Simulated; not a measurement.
**Trial inputs on MnO**

All trials start from this input:

```yaml
crystal:
  lattice:
    - [0.0, 2.2239077028, 2.2239077028]
    - [2.2239077028, 0.0, 2.2239077028]
    - [2.2239077028, 2.2239077028, 0.0]
  atoms:
    - { symbol: Mn, position: [0.0, 0.0, 0.0], spin: 4.0 }
    - { symbol: O, position: [0.5, 0.5, 0.5] }
basis:
  ecutwfc: 420
kpoints:
  mp_grid: { grid: [6, 6, 6] }
hamiltonian:
  xc: pbe
scf:
  occupations: { method: gaussian, width: 0.1 }
  lower_state_search: "off"
output:
  forces: true
  stress: true
  eigenvalues: true
  populations: true
magnetization:
  spin_polarized: true
```

Command:

```bash
dft run input.yaml --threads 1 --pin off --max-ram 1331MiB --backend cpu --events-out ev --progress --plain --runs-dir out
```

The run converges in 10 SCF iterations on 16 irreducible k-points: pressure -1.56 GPa, no gap, cell moment 4.72 μB.

These settings were drawn at random to show what each does; none of the numbers is a converged property of the crystal. Each trial's input is given as a difference from the reference's; energies are extrapolated to zero smearing where there is one, and pressure is positive in compression. Charged cells sit in a uniform background, and their pressures hang on that convention.

Question: Trial 1:

```diff
 crystal:
   atoms:
-    - { symbol: Mn, position: [0.0, 0.0, 0.0], spin: 4.0 }
-    - { symbol: O, position: [0.5, 0.5, 0.5] }
+    - { symbol: Mn, position: [0.0, 0.0, 0.0], spin: 4.42 }
+    - { symbol: O, position: [0.5, 0.5, 0.5], spin: 0.24 }
 kpoints:
-  mp_grid: { grid: [6, 6, 6] }
+  mp_grid: { grid: [6, 3, 1] }
 scf:
+  mixing: { beta: 0.17, preconditioner: kerker }
+  initial_density: { chi_scale: 0, normalization: atom }
+  convergence: { dr2_threshold: "1e-5 eV" }
+  max_iter: 84
```

What does the program give?

Answer: The run converges in 14 SCF iterations on 10 irreducible k-points: energy 374 meV per atom above the reference, pressure -1.70 GPa, no gap, cell moment 4.56 μB. It warns that the SCF threshold is loose for the forces; that the SCF threshold is loose for the stress; that the mesh lowers the symmetry.

Question: Trial 2 (volume scaled):

```diff
 crystal:
   lattice:
-    - [0.0, 2.2239077028, 2.2239077028]
-    - [2.2239077028, 0.0, 2.2239077028]
-    - [2.2239077028, 2.2239077028, 0.0]
+    - [0.0, 2.1303275514, 2.1303275514]
+    - [2.1303275514, 0.0, 2.1303275514]
+    - [2.1303275514, 2.1303275514, 0.0]
   atoms:
-    - { symbol: Mn, position: [0.0, 0.0, 0.0], spin: 4.0 }
-    - { symbol: O, position: [0.5, 0.5, 0.5] }
+    - { symbol: Mn, position: [0.0, 0.0, 0.0], spin: 4.42 }
+    - { symbol: O, position: [0.5, 0.5, 0.5], spin: 0.24 }
 basis:
-  ecutwfc: 420
+  ecutwfc: 290
```

What happens?

Answer: The run converges in 15 SCF iterations on 16 irreducible k-points: energy 480 meV per atom above the reference, pressure 22.32 GPa, no gap, cell moment 4.56 μB. It warns that the cutoff lies under the recommended one, 420 eV for these potentials.

Question: Trial 3:

```diff
 crystal:
   atoms:
-    - { symbol: Mn, position: [0.0, 0.0, 0.0], spin: 4.0 }
-    - { symbol: O, position: [0.5, 0.5, 0.5] }
+    - { symbol: Mn, position: [0.0, 0.0, 0.0], spin: 4.42 }
+    - { symbol: O, position: [0.5, 0.5, 0.5], spin: 0.24 }
 hamiltonian:
-  xc: pbe
+  xc: pbesol
```

How does this run end?

Answer: The run converges in 11 SCF iterations on 16 irreducible k-points: pressure -8.37 GPa, no gap, cell moment 4.71 μB.

Question: Trial 4:

```diff
 crystal:
   atoms:
-    - { symbol: Mn, position: [0.0, 0.0, 0.0], spin: 4.0 }
-    - { symbol: O, position: [0.5, 0.5, 0.5] }
+    - { symbol: Mn, position: [0.0, 0.0, 0.0], spin: 4.42 }
+    - { symbol: O, position: [0.5, 0.5, 0.5], spin: 0.24 }
 basis:
+  precision: f64
 kpoints:
-  mp_grid: { grid: [6, 6, 6] }
+  mp_grid: { kspacing: 0.64 }
 scf:
-  occupations: { method: gaussian, width: 0.1 }
+  occupations: { method: fermi_dirac, width: 0.015 }
+  n_extra_bands: 3
+  eigensolver: { kind: davidson }
+  max_iter: 73
```

What happens?

Answer: The run converges in 13 SCF iterations on 8 irreducible k-points: energy 2.88 meV per atom below the reference, pressure -1.60 GPa, no gap, cell moment 4.72 μB. It warns that the bands leave little room for a larger moment.

Question: Trial 5:

```diff
 crystal:
   atoms:
-    - { symbol: Mn, position: [0.0, 0.0, 0.0], spin: 4.0 }
-    - { symbol: O, position: [0.5, 0.5, 0.5] }
+    - { symbol: Mn, position: [0.0, 0.0, 0.0], spin: 4.42 }
+    - { symbol: O, position: [0.5, 0.5, 0.5], spin: 0.24 }
 basis:
-  ecutwfc: 420
+  ecutwfc: "24 Ha"
 hamiltonian:
+  dispersion: none
 scf:
-  occupations: { method: gaussian, width: 0.1 }
+  occupations: { method: fermi_dirac, width: "300 K" }
```

What happens?

Answer: The run converges in 12 SCF iterations on 16 irreducible k-points: pressure -1.64 GPa, no gap, cell moment 4.71 μB.

Question: Trial 6:

```diff
 crystal:
   lattice:
-    - [0.0, 2.2239077028, 2.2239077028]
-    - [2.2239077028, 0.0, 2.2239077028]
-    - [2.2239077028, 2.2239077028, 0.0]
+    - [0.0, 2.5343737647, 2.5343737647]
+    - [2.5343737647, 0.0, 2.5343737647]
+    - [2.5343737647, 2.5343737647, 0.0]
   atoms:
-    - { symbol: Mn, position: [0.0, 0.0, 0.0], spin: 4.0 }
+    - { symbol: Mn, position: [0.0, 0.0, 0.0], spin: 5.0 }
+total_charge: -0.5
 kpoints:
-  mp_grid: { grid: [6, 6, 6] }
+  mp_grid: { grid: [2, 2, 2] }
 hamiltonian:
+  pseudopotentials: { kind: uspp }
 scf:
-  occupations: { method: gaussian, width: 0.1 }
+  occupations: { method: methfessel_paxton }
+  max_iter: 50
```

What happens?

Answer: The program refuses the input:

```text
Error: YAML parse error: error: line 16 column 29: unknown variant `uspp`, expected one of nc, nc_fr, paw, paw_fr, all_electron
```

Next try, with these keys changed back:

```diff
 hamiltonian:
-  pseudopotentials: { kind: uspp }
```

The run converges in 10 SCF iterations on 3 irreducible k-points: pressure -24.61 GPa (with the neutralising background of the charged cell), no gap, cell moment 4.75 μB. It warns that the state wasn't tested for a lower one.

Question: Trial 7:

```diff
 crystal:
   atoms:
-    - { symbol: Mn, position: [0.0, 0.0, 0.0], spin: 4.0 }
+    - { symbol: Mn, position: [0.0, 0.0, 0.0], spin: -1.0 }
 hamiltonian:
-  xc: pbe
+  xc: revpbe
 scf:
+  max_iter: 55
 magnetization:
+  initial_magnetization: 0.5
+  spin_locking: { lock_magnetization: hard }
```

What does the program give?

Answer: The run converges in 17 SCF iterations on 16 irreducible k-points: pressure -23.40 GPa, no gap, cell moment 0.50 μB. It warns that the starting moments were lost; that the SCF threshold is loose for the stress.

Question: Trial 8:

```diff
 crystal:
   atoms:
-    - { symbol: Mn, position: [0.0, 0.0, 0.0], spin: 4.0 }
+    - { symbol: Mn, position: [0.0, 0.0, 0.0] }
+total_charge: 0.25
 kpoints:
-  mp_grid: { grid: [6, 6, 6] }
+  mp_grid: { grid: [4, 4, 4] }
 scf:
-  lower_state_search: "off"
+  mixing: { beta: 0.25, preconditioner: ldos }
+  max_iter: 100
 output:
-  populations: true
+relax:
+  adjacent_minimum: "off"
+  f_tol: 0.04
+  max_steps: 5
+  cell: { fix: [shape] }
-magnetization:
-  spin_polarized: true
```

How does this run end?

Answer: The run stops unconverged after 38 SCF iterations:

```text
Error: variable-cell relaxation did not converge after 6 `relax_step` rows, as none of its last 1 fresh-basis SCF(s) at a relaxed cell met both thresholds with a finite energy. The last misses `relax.cell.stress_tol`: largest allowed force component 4.27e-30 eV/Å (`relax.f_tol` 4.00e-2 eV/Å) …
```

Next try, with these keys changed back:

```diff
-relax:
-  adjacent_minimum: "off"
-  f_tol: 0.04
-  max_steps: 5
-  cell: { fix: [shape] }
```

The run converges in 8 SCF iterations on 8 irreducible k-points: pressure -31.93 GPa (with the neutralising background of the charged cell), no gap.

Question: Trial 9:

```diff
 crystal:
   atoms:
-    - { symbol: Mn, position: [0.0, 0.0, 0.0], spin: 4.0 }
-    - { symbol: O, position: [0.5, 0.5, 0.5] }
+    - { symbol: Mn, position: [0.0, 0.0, 0.0], spin: 4.42 }
+    - { symbol: O, position: [0.5, 0.5, 0.5], spin: 0.24 }
 scf:
-  occupations: { method: gaussian, width: 0.1 }
+  occupations: { method: fermi_dirac }
+  max_iter: 300
```

How does this run end?

Answer: The run converges in 12 SCF iterations on 16 irreducible k-points: energy 0.99 meV per atom above the reference, pressure -0.85 GPa, no gap, cell moment 4.75 μB.

Question: Trial 10:

```diff
 crystal:
   atoms:
-    - { symbol: Mn, position: [0.0, 0.0, 0.0], spin: 4.0 }
-    - { symbol: O, position: [0.5, 0.5, 0.5] }
+    - { symbol: Mn, position: [0.0, 0.0, 0.0], spin: 4.42 }
+    - { symbol: O, position: [0.5, 0.5, 0.5], spin: 0.24 }
 basis:
-  ecutwfc: 420
+  ecutwfc: 410
+  ecutrho_ratio: 5
 scf:
+  mixing: { algorithm: msr1, ndim: 1 }
+  max_iter: 84
```

What does the program give?

Answer: The run converges in 34 SCF iterations on 16 irreducible k-points: energy 1.97 meV per atom above the reference, pressure -1.59 GPa, no gap, cell moment 4.72 μB. It warns that the cutoff lies under the recommended one, 420 eV for these potentials; that the state wasn't tested for a lower one.

Time and hardware: 12 of the runs behind this (inputs of 2 atoms; 1 unconverged or failed) lasted 1.1 to 6.3 s of wall time each (median 3 s), on one thread (processor not recorded). For example: PBE single point (9 runs), 1.1 to 5.2 s each; PBEsol single point, 3.3 s; revPBE single point, 4.2 s. Each time covers all that its run computed. The program was a development build.
